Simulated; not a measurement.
## Calculated 63Cu nuclear quadrupole resonance for CuSe2

Cell: a computed structure from the Materials Project (it need not be an observed phase), taken as it stands.

Space group Pa-3 (No. 205); a = 6.1343 Å.

```csv
site,Wyckoff,site symmetry,x,y,z
Cu,4a,.-3.,0.0000,0.0000,0.0000
Se,8c,.3.,0.3903,0.3903,0.3903
```

One atom of each set is listed.

Level of theory: DFT, PBE, plane waves and PAW, scalar-relativistic, 420 eV cutoff, Γ-centred 5×5×5 k-points, Fermi–Dirac smearing 0.05 eV.

63Cu: I = 3/2, Q = -220.0 mb (year-2017 value). Static lattice, zero field.

Problem. Predict the zero-field 63Cu lines of each site.

Solution. For I = 3/2 there is one line, ν = (|C_Q|/2)(1 + η²/3)^½.

| site | atoms | V_zz (10²¹ V/m²) | C_Q (MHz) | η | line frequencies (MHz) |
| --- | --- | --- | --- | --- | --- |
| Cu | 4 | 0.40 | -2.13 | 0.00 | 1.07 |

Problem. And for ⁶⁵Cu (I = 3/2, Q = -204.0 mb) on Cu?

Solution. C_Q scales with Q to -1.98 MHz, with lines at 0.988 MHz.

An axis of threefold or higher order runs through Cu, so V_zz lies along it and η is zero.

The largest force is 0.3 eV/Å, so the atoms aren't at the calculated equilibrium and relaxing them would move these values. With no gap above 0.1 eV, as in a metal, the gradients converge slowly in k; expect changes of a tenth or more on a denser mesh.

Hardware: 1 thread of Arm Neoverse V2 (aarch64; 8 cores open to the job, memory cap 2.5 GiB, no GPU), a shared host with a load of 0.2 a core. Wall time 25 s, CPU time 25 s, peak memory 0.66 GiB.
